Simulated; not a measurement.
**Structure optimisation: hafnium, hcp**

Method: DFT, r2SCAN, plane waves (500 eV) with PAW, scalar-relativistic. (PAW data from PBE, frozen cores regenerated.)

k-point mesh 11×11×6, Fermi-Dirac smearing 0.1 eV, no spin polarisation. Cell and atoms relax.

Starting structure:

```cif
data_structure
_symmetry_space_group_name_H-M 'P 1'
_symmetry_Int_Tables_number 1
_cell_length_a 3.1967
_cell_length_b 3.1967
_cell_length_c 5.0578
_cell_angle_alpha 90.000
_cell_angle_beta 90.000
_cell_angle_gamma 120.000
_cell_volume 44.76
loop_
_atom_site_label
_atom_site_type_symbol
_atom_site_fract_x
_atom_site_fract_y
_atom_site_fract_z
_atom_site_occupancy
Hf1 Hf 0.33333 0.66667 0.25000 1
Hf2 Hf 0.66667 0.33333 0.75000 1
```

Question: What cell does the relaxation end in?

Answer: P6_3/mmc with a = 3.199 Å, c = 5.051 Å (c/a = 1.579); 22.38 Å³ per atom against 22.38 at the start (0.0 %).

Question: How much energy does the relaxation gain?

Answer: 0.0 meV per atom.

Path of the relaxation (the plane waves are chosen anew near the end, which can shift the energy a little):

```json
{"step": "0", "E − E(final) (meV/atom)": "0.03", "V (Å³/atom)": "22.380", "P (GPa)": "-0.03", "max force (eV/Å)": "0.000"}
{"step": "1", "E − E(final) (meV/atom)": "0.01", "V (Å³/atom)": "22.367", "P (GPa)": "0.04", "max force (eV/Å)": "0.000"}
{"step": "2", "E − E(final) (meV/atom)": "0.00", "V (Å³/atom)": "22.376", "P (GPa)": "-0.01", "max force (eV/Å)": "0.000"}
{"step": "3", "E − E(final) (meV/atom)": "0.00", "V (Å³/atom)": "22.376", "P (GPa)": "-0.01", "max force (eV/Å)": "0.000"}
```

Cost: the r2SCAN relaxation behind this (2 atoms in its input) took 47 s of wall time on one thread (processor not recorded). The program was a development build.
